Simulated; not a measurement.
# Notes on Rb2PdBr6

```
CELL_PARAMETERS angstrom
0.00000 5.00561 5.00561
5.00561 0.00000 5.00561
5.00561 5.00561 0.00000
ATOMIC_POSITIONS crystal
Pd 0.00000 0.00000 0.00000
Rb 0.25000 0.25000 0.25000
Rb 0.75000 0.75000 0.75000
Br 0.75000 0.25000 0.25000
Br 0.25000 0.75000 0.25000
Br 0.25000 0.75000 0.75000
Br 0.75000 0.25000 0.75000
Br 0.25000 0.25000 0.75000
Br 0.75000 0.75000 0.25000
```

Single point with PBE, no spin polarisation. Cutoff 420 eV, PAW datasets, 5×5×5 Γ-centred k mesh, fermi-dirac filling (width 0.0488 eV).

Question: Describe some of the short contacts.

Answer: Pd–Br at 2.50 Å: least valence density 0.49 e/Å³ and ELF 0.32 there. Rb–Br at 3.54 Å: least valence density 0.06 e/Å³ and ELF 0.03 there. These are pseudo-fields; inside the PAW spheres they differ from the all-electron ones.

Question: Which element gives electrons and which takes them?

Answer: Bader charges in e: Rb +0.83, Pd +0.60, Br -0.38. In the mean Rb gives up most and Br takes most.

Question: Which atom feels the largest force, and which way?

Answer: The largest is on Br7 (and as large on other atoms): 0.28 eV/Å, components (0.00, 0.28, 0.00). It makes 0° with the line to a nearest neighbour, Pd1 at 2.50 Å, pointing towards it.

Question: Metal or insulator?

Answer: Counting bands on this mesh leaves a gap of 0.22 eV, but it is narrow, so a finer mesh and a narrower smearing would have to settle it.

Origin: a database entry at a rescaled volume. Caveats: the gap is not wide against the smearing.

The run behind this (9 atoms in its input) needed 80 s (wall time) on one thread (processor not recorded). The program was a development build.
